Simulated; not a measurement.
Write the native input for the program that does the following.

- Task: band structure
- Functional: RPBE
- Potentials or basis: built-in PAW
- Cutoff: 420 eV (not typed: the program's choice for these potentials)
- k mesh: 8 × 8 × 5
- Occupations: fermi-dirac, width 0.05 eV
- Spin: no spin polarisation
- Path: [["G", "M", "K", "G", "A", "L", "H", "A"], ["L", "M"], ["K", "H"]]
- Points for each segment of the path: 14

Crystal: TiAs.

```
CELL_PARAMETERS angstrom
3.68019 0.00000 0.00000
-1.84009 3.18714 0.00000
0.00000 0.00000 6.02367
ATOMIC_POSITIONS crystal
As 0.33333 0.66667 0.25000
As 0.66667 0.33333 0.75000
Ti 0.00000 0.00000 0.00000
Ti 0.00000 0.00000 0.50000
```

The cell is a database's computed one.

One way to write it, as run:

input.yaml

```yaml
crystal:
  lattice:
    - [3.6801875022, 0.0, 0.0]
    - [-1.8400937511, 3.1871358676, 0.0]
    - [0.0, 0.0, 6.02366704]
  atoms:
    - { symbol: As, position: [0.3333333333, 0.6666666667, 0.25] }
    - { symbol: As, position: [0.6666666667, 0.3333333333, 0.75] }
    - { symbol: Ti, position: [0.0, 0.0, 0.0] }
    - { symbol: Ti, position: [0.0, 0.0, 0.5] }
hamiltonian:
  xc: rpbe
  pseudopotentials: { kind: paw }
kpoints:
  mp_grid: { grid: [8, 8, 5] }
  band_path:
    path:
      - [[0.0, 0.0, 0.0], [0.5, 0.0, 0.0], [0.3333333333, 0.3333333333, 0.0], [0.0, 0.0, 0.0], [0.0, 0.0, 0.5], [0.5, 0.0, 0.5], [0.3333333333, 0.3333333333, 0.5], [0.0, 0.0, 0.5]]
      - [[0.5, 0.0, 0.5], [0.5, 0.0, 0.0]]
      - [[0.3333333333, 0.3333333333, 0.0], [0.3333333333, 0.3333333333, 0.5]]
    npoints: 14
scf:
  occupations: { method: fermi_dirac, width: 0.05 }
  n_extra_bands: 10
output:
  forces: true
  stress: true
  eigenvalues: true
  fatbands: false
```

Potentials or basis: built-in PAW.

Launch:

```console
$ dft run input.yaml --threads 2 --pin off --max-ram 5632MiB --backend cpu --events-out ev --progress --plain --runs-dir out
```

It gave:

```yaml
Pressure: 3.9 GPa
Band_gap_on_the_k_mesh: none (metal or under the smearing width)
```

Caveat: the PAW data sets come from PBE, with cores solved anew for the run's functional, which leaves a small shift of forces and pressure.

Wall time 10 s on 2 threads of Intel(R) Xeon(R) Processor @ 2.50GHz (Skylake/Cascade Lake), on a shared host, peak memory 0.45 GiB.
